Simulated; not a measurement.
# ScF3 (Pm-3m): a series of runs

One crystal, ScF3, is run at these levels: PBE; tasks: single point.

Program: an electronic-structure code. These are calculated values, not measurements. Logs are shortened: lines on timing, memory, paths and dates and some standing lists are left out, and cuts for length are marked.

## Step 1: The structure

The structure is cubic, space group Pm-3m (No. 221). The conventional cell has a = 4.012 Å, b = 4.012 Å, c = 4.012 Å, α = 90.00°, β = 90.00°, γ = 90.00°. Sc (site symmetry m-3m) is surrounded by 6 F at 2.01 Å. F (site symmetry 4/mmm) is surrounded by 2 Sc at 2.01 Å.

## Step 2: Single point, PBE

input.yaml reads:

```yaml
crystal:
  lattice:
    - [4.01245, 0.0, 0.0]
    - [0.0, 4.01245, 0.0]
    - [0.0, 0.0, 4.01245]
  atoms:
    - { symbol: Sc, position: [0.0, 0.0, 0.0] }
    - { symbol: F, position: [0.0, 0.0, 0.5] }
    - { symbol: F, position: [0.0, 0.5, 0.0] }
    - { symbol: F, position: [0.5, 0.0, 0.0] }
hamiltonian:
  xc: pbe
  pseudopotentials: { kind: paw }
kpoints:
  mp_grid: { grid: [7, 7, 7] }
scf:
  occupations: { method: gaussian, width: 0.012 }
output:
  forces: true
  stress: true
  eigenvalues: true
```

Potentials or basis: built-in PAW.

Command:

```
$ dft run input.yaml --threads 2 --pin off --max-ram 5632MiB --backend cpu --events-out ev --progress --plain --runs-dir out
```

The log of the run:

```text
Warning: RAYON_NUM_THREADS=2 ignored (pool sized by the plan → 2); use --threads N
Engine: dft, x86_64-unknown-linux-gnu
Pseudopotentials: kind: paw
Pseudopotential: Sc, paw, valence charge 11, recommended cutoff 420 eV (normal), Sc.paw
Pseudopotential: F, paw, valence charge 7, recommended cutoff 420 eV (normal), F.paw
Functional definition: PBE
  parameter kappa = 0.804
  parameter beta = 0.06672455060314922
  exchange = pbe_x(kappa = kappa, mu = beta*pi^2/3)
  correlation = pbe_c(beta = beta)
Crystal: 4 atoms, lattice volume = 64.599 Å³
Basis set: ecut = 420 eV, 1237 PW (Γ), exchange–correlation on 54×54×54 points (8 copies of the dense FFT grid, shifted against one another)
Bands: 20, of which v1, the nominal top of the filled ones, is band 16 counted from 1 (15 counted from 0)
Symmetry: 48 space group operations
Space group: Pm-3m (ITA 221), of the structure as read, at distance tolerance 4.0e-5 Å
k-points: 20 of 343
Non-local potential: Sc, projectors of the file, l = 0: 3, l = 1: 2, l = 2: 3, l = 3: 1
Non-local potential: F, projectors of the file, l = 0: 2, l = 1: 2, l = 2: 1
PAW form: soft (Blöchl's): semilocal exchange-correlation on the pseudo side does not see the compensation charge
PAW one-centre angular grid: Sc, 590 points (default); XC on 64 Gauss nodes
PAW one-centre angular grid: F, 110 points (default); XC on 64 Gauss nodes
Initial density: superposition of atomic densities (neutral atoms: chi_scale 0, normalization atom), corrected by the library's trained network
Initial wavefunctions: pseudopotential atomic-orbital guess
Functional: x = pbe(κ = 0.804, μ = 0.2195149727645171), c = pbe(β = 0.06672455060314922)
SCF iter   1: F=—  HF=-4568.435593 eV  |F-HF|=—  |Δ(HF+E_count)|=         —  Δρ=5.32e-4  dr2=5.33e-5  ethr=1.77e-3  ⟨swp⟩=5.8  Hψ=1795  notcnv=0
preconditioner: auto → Resta (q_TF=auto, 2.427 Å⁻¹)  ε∞=3.2  [insulator: Δε(μ)=6.367 eV  Ē_g=17.257 eV  σ=0.012 eV  W_gap=1.00  n_scr=18 (ndim 8)  ℏωp=25.3 eV  f_vac=0.292  D(μ)=0.00/eV (n_scr^D=0)  ε∞_Penn≈3.2]
SCF iter   2: F=—  HF=-4568.435576 eV  |F-HF|=—  |Δ(HF+E_count)|=   1.70e-5  Δρ=3.21e-4  dr2=3.00e-5  ethr=1.67e-7  ⟨swp⟩=2.4  Hψ=998  notcnv=0
SCF iter   3: F=—  HF=-4568.435689 eV  |F-HF|=—  |Δ(HF+E_count)|=   1.13e-4  Δρ=2.00e-4  dr2=1.77e-5  ethr=9.38e-8  ⟨swp⟩=2.0  Hψ=644  notcnv=0
SCF iter   4: F=—  HF=-4568.435685 eV  |F-HF|=—  |Δ(HF+E_count)|=   3.41e-6  Δρ=4.83e-5  dr2=8.31e-7  ethr=5.52e-8  ⟨swp⟩=2.0  Hψ=592  notcnv=0
SCF iter   5: F=—  HF=-4568.435686 eV  |F-HF|=—  |Δ(HF+E_count)|=   2.38e-7  Δρ=2.48e-5  dr2=2.06e-7  ethr=2.60e-9  ⟨swp⟩=1.9  Hψ=428  notcnv=0
SCF iter   6: F=-4568.435686 eV  HF=-4568.435686 eV  |F-HF|=6.93e-9  |Δ(HF+E_count)|=   1.46e-7  Δρ=2.97e-6  dr2=4.05e-9  ethr=3.13e-10  ⟨swp⟩=4.2  Hψ=1336  notcnv=0
SCF 1 converged in 6 iterations: F = -4568.435686 eV  dr2 = 4.05e-9
SCF converged after 6 iterations
Free energy (F): -4568.435686 eV
Harris-Foulkes:  -4568.435686 eV  (|F-HF|=6.93e-9)
Internal energy: -4568.435686 eV  (E = F + TS)
E sigma→0 (E₀):  -4568.435686 eV
Fermi energy:    2.936577 eV
--- Per-component energies (eV) ---
  E_band       = -389.220294
  E_kinetic    = 882.965791
  E_local      = -3372.926484  (includes V_loc(G=0)·N_el)
  E_nonlocal   = 297.082085
  E_hartree    = 1276.547404
  E_xc         = -345.370523
  E_vxc        = -438.042887  (∫ρ·V_xc dr)
  E_paw        = -1555.474294  (= ΣΔE_a)
  E_vpaw       = -311.400753  (= ΣTr[D̂ρ^β])
  E_aug_tail   = 0.006272  (compensation charges beyond the density's cutoff)
  E_ewald      = -1751.265938
  E_smearing   = -0.000000  (= −TS)
  E_closure    = 0.000000  (closes the sum)
  Σ components = -4568.435686   (vs F -4568.435686, Δ=0.00e0)
--- Forces (eV/Å), atoms counted from 1 ---
  atom   1  Sc    -0.00000000    -0.00000000    -0.00000000
  atom   2  F      0.00000000    -0.00000000     0.00000000
  atom   3  F      0.00000000     0.00000000     0.00000000
  atom   4  F     -0.00000000    -0.00000000     0.00000000
  max |Σ_I F_I| component: 2.51e-29 eV/Å
--- Stress (GPa, compression-positive) ---
        3.660101      -0.000000       0.000000
        0.000000       3.660101       0.000000
        0.000000       0.000000       3.660101
  P = ⅓ Tr σ = 3.6601 GPa (36.601 kbar)
--- Band table (eV; the first three rows and the last of 20) ---
  k-point 0: bands = ["-46.1428", "-24.8076", "-24.8076", "-24.8076", "-20.2704", "-20.0101", "-20.0101", "-1.9278", "-1.9278", "-1.9278", "-0.7939", "-0.7939", "-0.7939", "-0.7450", "-0.7450", "-0.7450", "6.1239", "6.1239", "6.1239", "7.7026"]
  k-point 1: bands = ["-46.1419", "-24.8981", "-24.8068", "-24.8068", "-20.2237", "-20.0092", "-19.8863", "-2.1339", "-1.9050", "-1.9050", "-0.9621", "-0.8763", "-0.8763", "-0.8171", "-0.7585", "-0.7585", "6.1310", "6.2885", "6.2885", "7.7644"]
  k-point 2: bands = ["-46.1400", "-25.0844", "-24.8050", "-24.8050", "-20.1892", "-20.0070", "-19.5485", "-2.6930", "-1.8356", "-1.8356", "-1.2691", "-1.0988", "-1.0988", "-0.8676", "-0.7578", "-0.7578", "6.1470", "6.6565", "6.6565", "7.7756"]
  k-point 19: bands = ["-46.1298", "-25.2104", "-25.2097", "-25.2097", "-19.2677", "-19.2544", "-19.2544", "-3.1979", "-3.1284", "-3.1284", "-2.3979", "-2.3784", "-2.3784", "-0.2677", "-0.2677", "-0.2507", "7.6131", "7.6224", "7.6224", "10.4116"]
```

It took 1.1 s on 2 threads of Intel Xeon at 2.70GHz, shared host; peak memory 0.34 GiB.

Results:

```
Free energy            : -4568.4357 eV
Pressure               : 3.7 GPa
Band gap on the k mesh : 6.37 eV, indirect (least direct gap 6.87 eV)
```

Levels at points of the mesh, in eV from the valence-band top:
```csv
k point,band 13,band 14,band 15,band 16,band 17,band 18,band 19,band 20
"(0.00, 0.00, 0.00)",-0.54,-0.49,-0.49,-0.49,6.37,6.37,6.37,7.95
```

Caveat: odd divisions of the mesh miss points on the zone boundary, where band edges often lie, so the gap on the mesh can be too wide; the pressure holds a Pulay correction of +0.5 GPa for the finite cutoff.

## Step 3: Single point, PBE

input.yaml, as its differences from that of step 2:

```diff
@@ -16,3 +16,3 @@
 scf:
-  occupations: { method: gaussian, width: 0.012 }
+  occupations: { method: gaussian, width: 0.013 }
 output:
```

Potentials or basis: built-in PAW.

Command:

```
$ dft run input.yaml --threads 2 --pin off --max-ram 5632MiB --backend cpu --events-out ev --progress --plain --runs-dir out
```

Wall time 1.1 s (2 threads of Intel Xeon at 2.70GHz, shared host); peak memory 0.35 GiB.

The run converged. Its results:

```
Free energy            : -4568.4357 eV
Pressure               : 3.7 GPa
Band gap on the k mesh : 6.37 eV, indirect (least direct gap 6.87 eV)
```

Levels at points of the mesh, in eV from the valence-band top:
```
           k point  band 12  band 13  band 14  band 15  band 16  band 17  band 18  band 19  band 20
(0.00, 0.00, 0.00)    -0.54    -0.54    -0.49    -0.49    -0.49     6.37     6.37     6.37     7.95
```

Caveat: odd divisions of the mesh miss points on the zone boundary, where band edges often lie, so the gap on the mesh can be too wide; the pressure holds a Pulay correction of +0.5 GPa for the finite cutoff.
